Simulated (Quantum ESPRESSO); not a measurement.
Here is a Quantum ESPRESSO 7.5 calculation.

Contents of pw.in:

```
&CONTROL
  calculation = 'scf'
  prefix = 'pwscf'
  outdir = './tmp'
  pseudo_dir = './pseudo'
  tprnfor = .true.
  tstress = .true.
  disk_io = 'low'
/
&SYSTEM
  ibrav = 0
  celldm(1) = 8
  nat = 2
  ntyp = 2
  ecutwfc = 80
  nbnd = 42
  occupations = 'smearing'
  smearing = 'fd'
  degauss = 0.00367493
  noncolin = .true.
  lspinorb = .true.
/
&ELECTRONS
  conv_thr = 4d-10
  electron_maxstep = 120
  mixing_beta = 0.5
/
ATOMIC_SPECIES
W    183.8400 W.upf
Mo    95.9500 Mo.upf
CELL_PARAMETERS alat
  0.3730514720449  -0.5277767409398   0.0000000000000
  0.3730514720449   0.5277767409398   0.0000000000000
  0.0000000000000   0.0000000000000   1.0598042459973
ATOMIC_POSITIONS crystal
W      0.5000000000    0.5000000000    0.5000000000
Mo     0.0000000000    0.0000000000    0.0000000000
K_POINTS automatic
10 10 6 0 0 0
```

bands.in

```
&CONTROL
  calculation = 'bands'
  prefix = 'pwscf'
  outdir = './tmp'
  pseudo_dir = './pseudo'
  disk_io = 'low'
  verbosity = 'high'
/
&SYSTEM
  ibrav = 0
  celldm(1) = 8
  nat = 2
  ntyp = 2
  ecutwfc = 80
  nbnd = 42
  occupations = 'smearing'
  smearing = 'fd'
  degauss = 0.00367493
  noncolin = .true.
  lspinorb = .true.
/
&ELECTRONS
  conv_thr = 1d-08
  electron_maxstep = 120
  mixing_beta = 0.5
  diago_full_acc = .true.
  startingwfc = 'random'
/
ATOMIC_SPECIES
W    183.8400 W.upf
Mo    95.9500 Mo.upf
CELL_PARAMETERS alat
  0.3730514720449  -0.5277767409398   0.0000000000000
  0.3730514720449   0.5277767409398   0.0000000000000
  0.0000000000000   0.0000000000000   1.0598042459973
ATOMIC_POSITIONS crystal
W      0.5000000000    0.5000000000    0.5000000000
Mo     0.0000000000    0.0000000000    0.0000000000
K_POINTS crystal
60
 0.0000000000  0.0000000000  0.0000000000 1
 0.0535577424  0.0535577424  0.0000000000 1
 0.1071154848  0.1071154848  0.0000000000 1
 0.1606732272  0.1606732272  0.0000000000 1
 0.2142309696  0.2142309696  0.0000000000 1
 0.2677887120  0.2677887120  0.0000000000 1
 0.3213464543  0.3213464543  0.0000000000 1
 0.3749041967  0.3749041967  0.0000000000 1
 0.2811781476  0.4061781476  0.0000000000 1
 0.1874520984  0.4374520984  0.0000000000 1
 0.0937260492  0.4687260492  0.0000000000 1
 0.0000000000  0.5000000000  0.0000000000 1
 0.0000000000  0.5000000000  0.1666666667 1
 0.0000000000  0.5000000000  0.3333333333 1
 0.0000000000  0.5000000000  0.5000000000 1
 0.0937260492  0.4687260492  0.5000000000 1
 0.1874520984  0.4374520984  0.5000000000 1
 0.2811781476  0.4061781476  0.5000000000 1
 0.3749041967  0.3749041967  0.5000000000 1
 0.3213464543  0.3213464543  0.5000000000 1
 0.2677887120  0.2677887120  0.5000000000 1
 0.2142309696  0.2142309696  0.5000000000 1
 0.1606732272  0.1606732272  0.5000000000 1
 0.1071154848  0.1071154848  0.5000000000 1
 0.0535577424  0.0535577424  0.5000000000 1
 0.0000000000  0.0000000000  0.5000000000 1
 0.0000000000  0.0000000000  0.3333333333 1
 0.0000000000  0.0000000000  0.1666666667 1
 0.0000000000  0.0000000000  0.0000000000 1
-0.0625000000  0.0625000000  0.0000000000 1
-0.1250000000  0.1250000000  0.0000000000 1
-0.1875000000  0.1875000000  0.0000000000 1
-0.2500000000  0.2500000000  0.0000000000 1
-0.3125000000  0.3125000000  0.0000000000 1
-0.3750000000  0.3750000000  0.0000000000 1
-0.4375000000  0.4375000000  0.0000000000 1
-0.5000000000  0.5000000000  0.0000000000 1
-0.4374520984  0.5625479016  0.0000000000 1
-0.3749041967  0.6250958033  0.0000000000 1
-0.3749041967  0.6250958033  0.1250000000 1
-0.3749041967  0.6250958033  0.2500000000 1
-0.3749041967  0.6250958033  0.3750000000 1
-0.3749041967  0.6250958033  0.5000000000 1
-0.4374520984  0.5625479016  0.5000000000 1
-0.5000000000  0.5000000000  0.5000000000 1
-0.5000000000  0.5000000000  0.3750000000 1
-0.5000000000  0.5000000000  0.2500000000 1
-0.5000000000  0.5000000000  0.1250000000 1
-0.5000000000  0.5000000000  0.0000000000 1
 0.0000000000  0.0000000000  0.5000000000 1
-0.0500000000  0.0500000000  0.5000000000 1
-0.1000000000  0.1000000000  0.5000000000 1
-0.1500000000  0.1500000000  0.5000000000 1
-0.2000000000  0.2000000000  0.5000000000 1
-0.2500000000  0.2500000000  0.5000000000 1
-0.3000000000  0.3000000000  0.5000000000 1
-0.3500000000  0.3500000000  0.5000000000 1
-0.4000000000  0.4000000000  0.5000000000 1
-0.4500000000  0.4500000000  0.5000000000 1
-0.5000000000  0.5000000000  0.5000000000 1
```

Potentials or basis: PseudoDojo 0.4 FR PBEsol standard.

Command:

```console
$ OMP_NUM_THREADS=1 mpirun -n 2 pw.x -nk 2 -in pw.in > pw.out
$ OMP_NUM_THREADS=1 mpirun -n 2 pw.x -nk 2 -in bands.in > bands.out
```

**Question.** What does it give for the band gap on the k mesh?

**Answer.** None (metal or under the smearing width).

**Question.** Predict the pressure.

**Answer.** -4.8 GPa.

Levels at the corners of the path, in eV from the Fermi level:
| point | band 26 | band 27 | band 28 | band 29 | band 30 | band 31 |
| --- | --- | --- | --- | --- | --- | --- |
| Γ | -1.42 | -1.13 | -1.13 | 1.00 | 1.00 | 1.56 |
| X | -0.89 | 1.47 | 1.47 | 1.89 | 1.89 | 2.21 |
| S | -2.08 | -1.91 | -1.91 | 1.18 | 1.18 | 1.91 |
| R | 0.68 | 1.41 | 1.41 | 1.56 | 1.56 | 1.91 |
| A | -3.18 | -2.94 | -2.94 | 2.23 | 2.23 | 2.40 |
| Z | -1.86 | -1.72 | -1.72 | 0.94 | 0.94 | 1.03 |
| Γ | -1.42 | -1.13 | -1.13 | 1.00 | 1.00 | 1.56 |
| Y | 1.01 | 1.78 | 1.78 | 2.59 | 2.59 | 4.12 |
| X1 | -0.89 | 1.47 | 1.47 | 1.89 | 1.89 | 2.21 |
| A1 | -3.18 | -2.94 | -2.94 | 2.23 | 2.23 | 2.40 |
| T | -0.94 | -0.61 | -0.61 | 0.13 | 0.13 | 0.35 |
| Y | 1.01 | 1.78 | 1.78 | 2.59 | 2.59 | 4.12 |
| Z | -1.86 | -1.72 | -1.72 | 0.94 | 0.94 | 1.03 |
| T | -0.94 | -0.61 | -0.61 | 0.13 | 0.13 | 0.35 |

Cost: the PBEsol band structure with spin-orbit coupling behind this (2 atoms in its input) took 13 min on 2 MPI ranks of Intel Xeon at 2.5 GHz (Skylake/Cascade Lake). The host was shared with other jobs, which can slow a run.
